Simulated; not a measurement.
# HfC: LDA, GGA and meta-GGA on one cell, part 2 of 2

Aim: hold the geometry of HfC and change the functional (LDA, PBEsol, r²SCAN), with LAPW and PAW, to see how pressure and electronic structure move. Some runs scale the volume too.

Several functionals; a database cell (COD).

## (6) PBEsol, LAPW, volume × 1.04

input.yaml

```yaml
crystal:
  lattice:
    - [0.0, 2.3555956139, 2.3555956139]
    - [2.3555956139, 0.0, 2.3555956139]
    - [2.3555956139, 2.3555956139, 0.0]
  atoms:
    - { symbol: Hf, position: [0.5, 0.5, 0.5] }
    - { symbol: C, position: [0.0, 0.0, 0.0] }
kpoints:
  mp_grid: { grid: [15, 15, 15] }
scf:
  occupations: { method: fermi_dirac, width: 0.05 }
hamiltonian:
  xc: pbesol
  pseudopotentials: { kind: all_electron, lapw: { basis_error: 0.001 } }
output:
  forces: true
  stress: true
  eigenvalues: true
```

On the command line:

```bash
$ dft run input.yaml --threads 1 --pin off --max-ram 2048MiB --backend cpu --events-out ev --progress --plain --runs-dir out
```

The log of the run (excerpt; [...] marks lines left out):

```text
LAPW: plane waves up to 8.781 Å⁻¹, error target 1.0e-3 eV per atom; small_component_spin mean_spin; C in spheres of 0.971 Å, 6 of its electrons in bands, Dirac shells []; Hf in spheres of 1.384 Å, 42 of its electrons in bands, Dirac shells []
[...]
Pseudopotentials: kind: all_electron
Pseudopotential: Hf, LAPW, valence charge 42, Koelling and Harmon's equation, gaussian nucleus
Pseudopotential: C, LAPW, valence charge 6, Koelling and Harmon's equation, gaussian nucleus
Functional definition: PBEsol
[...]
Crystal: 2 atoms, lattice volume = 26.142 Å³
Basis set: ecut = 293.7717411103677 eV, 307 PW (Γ), exchange–correlation at level 2
Bands: 29, of which v1, the nominal top of the filled ones, is band 24 counted from 1 (23 counted from 0)
Symmetry: 48 space group operations
Space group: Fm-3m (ITA 225), of the structure as read, at distance tolerance 3.0e-5 Å
k-points: 120 of 3375
[...]
SCF iter   1: F=—  HF=-411163.346789 eV  |F-HF|=—  |Δ(HF+E_count)|=         —  Δρ=1.21e-1  dr2=5.59e0  ethr=1.16e-2  ⟨swp⟩=2.0  Hψ=20761  notcnv=0
[...]
the basis was enlarged: its passes take 266.9 KiB over the memory plan, 1 of 1 planned eigensolver slots
[...]
SCF iter  10: F=-411161.457919 eV  HF=-411161.457919 eV  |F-HF|=4.78e-8  |Δ(HF+E_count)|=   1.36e-7  Δρ=1.34e-5  dr2=5.39e-8  ethr=1.55e-9  ⟨swp⟩=2.2  Hψ=10570  notcnv=0
[...]
SCF converged after 10 iterations
Free energy (F): -411161.457919 eV
[...]
E sigma→0 (E₀):  -411161.456266 eV
Entropy (-TS):   -0.003306 eV (-1.653 meV/atom)
Fermi energy:    19.455824 eV
[...]
--- Forces (eV/Å), atoms counted from 1 ---
  atom   1  Hf     0.00000000    -0.00000000    -0.00000000
  atom   2  C     -0.00000000     0.00000000    -0.00000000
[...]
--- Stress (GPa, compression-positive) ---
      -14.536438       0.000000       0.000000
        0.000000     -14.536438      -0.000000
        0.000000      -0.000000     -14.536438
  P = ⅓ Tr σ = -14.5364 GPa (-145.364 kbar)
--- Band table (eV; the first three rows and the last of 120) ---
[...]
```

Wall time 9.1 s (1 thread of AMD EPYC 9R45 (Zen 5), shared host); peak memory 0.49 GiB.

In short: pressure -14.54 GPa; no gap.

## (7) PBEsol, PAW, volume × 1.04

input.yaml, as its differences from that of step 6:

```diff
@@ -14,3 +14,3 @@
   xc: pbesol
-  pseudopotentials: { kind: all_electron, lapw: { basis_error: 0.001 } }
+  pseudopotentials: { kind: paw }
 output:
@@ -19 +19,2 @@
   eigenvalues: true
+  efg: { contact_densities: true }
```

On the command line:

```bash
$ dft run input.yaml --threads 1 --pin off --max-ram 2048MiB --backend cpu --events-out ev --progress --plain --runs-dir out
```

The log of the run (excerpt; [...] marks lines left out):

```text
Hf: output.efg is read without spin–orbit coupling, which moves field gradients at and beside such atoms by some per cent and up to a factor of two; PAW files take it under magnetization.noncollinear and magnetization.spin_orbit
[...]
[... 4 set-up lines as earlier in the session ...]
[...]
Crystal: 2 atoms, lattice volume = 26.142 Å³
Basis set: ecut = 420 eV, 531 PW (Γ), exchange–correlation on 48×48×48 points (8 copies of the dense FFT grid, shifted against one another)
Bands: 19, of which v1, the nominal top of the filled ones, is band 15 counted from 1 (14 counted from 0)
[... 2 set-up lines as earlier in the session ...]
k-points: 120 of 3375
[...]
  atom   1  Hf     0.00000000    -0.00000000     0.00000000
  atom   2  C     -0.00000000    -0.00000000    -0.00000000
[...]
--- Stress (GPa, compression-positive) ---
      -14.582137      -0.000000       0.000000
        0.000000     -14.582137      -0.000000
        0.000000       0.000000     -14.582137
  P = ⅓ Tr σ = -14.5821 GPa (-145.821 kbar)
--- PAW observables at the nuclei: V_zz in 10²¹ V/m², potentials from the cell's mean, atoms counted from 1 ---
  atom   1  Hf V_zz =    -0.000000   η = 0.0000   by run symmetry: forbidden
            electrostatic potential = -14183.577660 V   contact ρ = 7519027.294592 e/Å³
  atom   2  C  V_zz =    +0.000000   η = 0.0000   by run symmetry: forbidden
            electrostatic potential = -426.150166 V   contact ρ = 861.995190 e/Å³
--- Band table (eV; the first three rows and the last of 120) ---
  k-point 0: bands = ["-42.0949", "-10.5597", "-10.5597", "-10.5597", "7.0285", "7.9236", "7.9367", "7.9367", "7.9367", "8.0051", "8.0051", "8.0051", "20.1776", "20.1776", "20.1776", "20.4430", "20.4430", "20.4430", "22.3546"]
[...]
```

Wall time 2.1 s (1 thread of AMD EPYC 9R45 (Zen 5), shared host); peak memory 0.44 GiB.

This run gives: pressure -14.58 GPa; no gap.

## (8) r²SCAN, LAPW

input.yaml

```yaml
crystal:
  lattice:
    - [0.0, 2.325, 2.325]
    - [2.325, 0.0, 2.325]
    - [2.325, 2.325, 0.0]
  atoms:
    - { symbol: Hf, position: [0.5, 0.5, 0.5] }
    - { symbol: C, position: [0.0, 0.0, 0.0] }
kpoints:
  mp_grid: { grid: [15, 15, 15] }
  band_path:
    path:
      - [0.0, 0.0, 0.0]
      - [0.5, 0.0, 0.5]
      - [0.625, 0.25, 0.625]
      - [0.375, 0.375, 0.75]
      - [0.0, 0.0, 0.0]
      - [0.5, 0.5, 0.5]
      - [0.5, 0.25, 0.75]
      - [0.5, 0.0, 0.5]
    npoints: 5
scf:
  occupations: { method: fermi_dirac, width: 0.05 }
hamiltonian:
  xc: r2scan
  pseudopotentials: { kind: all_electron, lapw: { basis_error: 0.001 } }
output:
  forces: true
  stress: true
  eigenvalues: true
```

On the command line:

```bash
$ dft run input.yaml --threads 1 --pin off --max-ram 2048MiB --backend cpu --events-out ev --progress --plain --runs-dir out
```

The log of the run (excerpt; [...] marks lines left out):

```text
LAPW: plane waves up to 8.912 Å⁻¹, error target 1.0e-3 eV per atom; small_component_spin mean_spin; C in spheres of 0.956 Å, 6 of its electrons in bands, Dirac shells []; Hf in spheres of 1.369 Å, 42 of its electrons in bands, Dirac shells []
[...]
[... 3 set-up lines as earlier in the session ...]
Functional definition: r2SCAN
[...]
Crystal: 2 atoms, lattice volume = 25.136 Å³
Basis set: ecut = 302.6295582493345 eV, 307 PW (Γ), exchange–correlation at level 3
Bands: 29, of which v1, the nominal top of the filled ones, is band 24 counted from 1 (23 counted from 0)
[... 2 set-up lines as earlier in the session ...]
k-points: 120 of 3375
[...]
the basis was enlarged: its passes take 5.3 MiB over the memory plan, 1 of 1 planned eigensolver slots
[...]
SCF iter  10: F=-411334.461822 eV  HF=-411334.461821 eV  |F-HF|=1.06e-7  |Δ(HF+E_count)|=   4.37e-7  Δρ=1.78e-5  dr2=7.96e-8  dr2_τ=9.94e-8  ethr=8.81e-10  ⟨swp⟩=3.0  Hψ=10756  notcnv=0
[...]
NSCF: frozen V_eff on 36 k-points
SCF converged after 10 iterations
Free energy (F): -411334.461822 eV
[...]
E sigma→0 (E₀):  -411334.460491 eV
Entropy (-TS):   -0.002661 eV (-1.330 meV/atom)
Fermi energy:    20.425281 eV
[...]
--- Forces (eV/Å), atoms counted from 1 ---
  atom   1  Hf     0.00000000     0.00000000     0.00000000
  atom   2  C     -0.00000000    -0.00000000     0.00000000
[...]
--- Stress (GPa, compression-positive) ---
       -1.409036       0.000000       0.000000
        0.000000      -1.409036      -0.000000
        0.000000      -0.000000      -1.409036
  P = ⅓ Tr σ = -1.4090 GPa (-14.090 kbar)
--- Band table (eV; the first three rows and the last of 120) ---
[...]
```

Wall time 12 s (1 thread of AMD EPYC 9R45 (Zen 5), shared host); peak memory 0.57 GiB.

In short: pressure -1.41 GPa; no gap.

## (9) r²SCAN, PAW

input.yaml, as its differences from that of step 8:

```diff
@@ -25,3 +25,3 @@
   xc: r2scan
-  pseudopotentials: { kind: all_electron, lapw: { basis_error: 0.001 } }
+  pseudopotentials: { kind: paw }
 output:
@@ -30 +30,2 @@
   eigenvalues: true
+  efg: { contact_densities: true }
```

On the command line:

```bash
$ dft run input.yaml --threads 1 --pin off --max-ram 2048MiB --backend cpu --events-out ev --progress --plain --runs-dir out
```

The log of the run (excerpt; [...] marks lines left out):

```text
Hf: output.efg is read without spin–orbit coupling, which moves field gradients at and beside such atoms by some per cent and up to a factor of two; PAW files take it under magnetization.noncollinear and magnetization.spin_orbit
[...]
[... 1 set-up line as earlier in the session ...]
Pseudopotential: Hf, paw, valence charge 26, recommended cutoff 500 eV (meta_gga)
Pseudopotential: C, paw, valence charge 4, recommended cutoff 500 eV (meta_gga)
[... 1 set-up line as earlier in the session ...]
[...]
Crystal: 2 atoms, lattice volume = 25.136 Å³
Basis set: ecut = 500 eV, 609 PW (Γ), exchange–correlation on 96×96×96 points (64 copies of the dense FFT grid, shifted against one another)
Bands: 19, of which v1, the nominal top of the filled ones, is band 15 counted from 1 (14 counted from 0)
[... 2 set-up lines as earlier in the session ...]
k-points: 120 of 3375
[...]
  atom   1  Hf     0.00000000     0.00000000     0.00000000
  atom   2  C     -0.00000000     0.00000000    -0.00000000
[...]
--- Stress (GPa, compression-positive) ---
       -1.453308       0.000000       0.000000
        0.000000      -1.453308      -0.000000
       -0.000000       0.000000      -1.453308
  P = ⅓ Tr σ = -1.4533 GPa (-14.533 kbar)
--- PAW observables at the nuclei: V_zz in 10²¹ V/m², potentials from the cell's mean, atoms counted from 1 ---
  atom   1  Hf V_zz =    +0.000000   η = 0.0000   by run symmetry: forbidden
            electrostatic potential = -14185.618819 V   contact ρ = 7525036.351829 e/Å³
  atom   2  C  V_zz =    +0.000000   η = 0.0000   by run symmetry: forbidden
            electrostatic potential = -427.476294 V   contact ρ = 866.728729 e/Å³
--- Band table (eV; the first three rows and the last of 120) ---
  k-point 0: bands = ["-42.8584", "-10.6421", "-10.6421", "-10.6421", "7.0249", "8.7177", "8.7177", "8.7177", "8.7189", "8.8067", "8.8067", "8.8067", "21.1285", "21.1285", "21.1285", "21.6765", "21.6765", "21.6765", "23.5990"]
[...]
```

Wall time 4.4 s (1 thread of AMD EPYC 9R45 (Zen 5), shared host); peak memory 0.5 GiB.

Read from it: pressure -1.45 GPa; no gap.

## (10) Comparison

```
                        run  pressure (GPa)  SCF cycles, by the record's count
                  LDA, LAPW          -11.82                                 10
                   LDA, PAW          -11.91                                  8
               PBEsol, LAPW           -6.51                                 10
                PBEsol, PAW           -6.56                                  7
PBEsol, LAPW, volume × 1.04          -14.54                                 10
 PBEsol, PAW, volume × 1.04          -14.58                                  7
               r²SCAN, LAPW           -1.41                                 10
                r²SCAN, PAW           -1.45                                  7
```

## (11) What came out

This closing draws on all 2 parts.

| quantity | value |
| --- | --- |
| pressure, LDA (LAPW) | -11.82 GPa |
| pressure, PBEsol (LAPW) | -6.51 GPa |
| pressure, r²SCAN (LAPW) | -1.41 GPa |
| pressure, PBEsol, LAPW, volume × 1.04 | -14.54 GPa |

**Reading.** At the same cell the pressure rises in the order LDA (-11.8 GPa) < PBEsol (-6.5 GPa) < r²SCAN (-1.4 GPa) (LAPW): the lower it is, the smaller the cell that the functional wants. Over the pairs set side by side here (LDA, PBEsol, PBEsol, r²SCAN), PAW stays within 0.09 GPa of LAPW. Spin-orbit coupling is left out, though the cell holds Hf; in elements this heavy it can shift bands and gaps by tenths of an eV.
